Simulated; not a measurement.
## Find the missing element

Cell vectors (Å):

```
 3.7169  0.0000  0.0000
-1.8584  3.2189  0.0000
 0.0000  0.0000  6.1829
```

```csv
atom,a,b,c
Cu,0.3333,0.6667,0.0087
Cu,0.6667,0.3333,0.5087
X,0.3333,0.6667,0.3763
X,0.6667,0.3333,0.8763
```

Computed with PBEsol, all-electron LAPW, scalar-relativistic. k mesh 6×6×4, strains of ±0.005, fixed occupations.

Elastic constants of a crystal by Kohn-Sham DFT: slopes of the stress over finite engineering strains of the given cell, Voigt indices, Cartesian axes as in the cell vectors.

| index | elastic (GPa) |
| --- | --- |
| 11 | 73.9 |
| 12 | 53.8 |
| 13 | 52.8 |
| 33 | 95.9 |
| 44 | 10.4 |

**Question.** All X atoms are one element. Which one was computed?

**Answer.** Cl; the crystal is CuCl (P6_3mc).

Known limits: constants at zero field, no piezoelectric stiffening.

The PBEsol elastic-constant run behind this (4 atoms in its input) needed 6.8 min (wall time) on 2 threads of Intel Xeon 6975P-C (Granite Rapids), with a peak memory of 0.61 GiB. The host was shared, so the time is rough. The program was a development build.
